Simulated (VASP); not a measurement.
The system is MgTe.

```
Te Mg
1.0
     4.52000    0.00000    0.00000
    -2.26000    3.91443    0.00000
     0.00000    0.00000    7.33000
Te Mg
2 2
Direct
  0.66667 0.33333 0.88500
  0.33333 0.66667 0.38500
  0.66667 0.33333 0.50000
  0.33333 0.66667 0.00000
```

- Program: VASP 6.6.1
- Task: relaxation of cell and atoms
- Functional: PBE
- Potentials or basis: VASP PAW PBE potentials, release 54 (Te, Mg)
- Cutoff: 600 eV
- k mesh: 7 × 7 × 4
- Occupations: fermi-dirac, width 0.05 eV
- Spin: no spin polarisation

At the start: pressure 2.4 GPa; volume 32.42 Å³/atom.

Q: Where does the relaxation end?

A: Over 10 steps the energy falls by 17.8 meV/atom and the volume is 34.47 Å³/atom (+6.3 %); space group P6_3mc (No. 186, to 0.05 Å).

Step by step:
```tsv
step	energy change (eV)	largest force (eV/Å)	pressure (GPa)	volume (Å³)
1	0.0000	0.2351	2.40	129.69
2	-0.0666	0.0600	-0.29	139.03
3	-0.0675	0.0761	-0.04	137.98
4	-0.0675	0.0734	-0.08	138.15
5	-0.0686	0.0514	-0.05	138.04
6	-0.0699	0.0178	0.04	137.70
7	-0.0706	0.0133	0.04	137.72
8	-0.0712	0.0012	0.02	137.78
9	-0.0713	0.0042	0.02	137.77
10	-0.0713	0.0022	0.00	137.86
```

Final structure:
```
Te Mg
1.0
     4.60725    0.00000    0.00000
    -2.30362    3.98999    0.00000
     0.00000    0.00000    7.49944
Te Mg
2 2
Direct
  0.66667 0.33333 0.88065
  0.33333 0.66667 0.38065
  0.66667 0.33333 0.50435
  0.33333 0.66667 0.00435
```

The PBE cell relaxation behind this (4 atoms in its input) took 2.5 min on one MPI rank of Intel Xeon Platinum 8559C (Emerald Rapids). Launch command: `mpirun -np 1 vasp_std > vasp.out`. The host was shared with other jobs, which can slow a run.
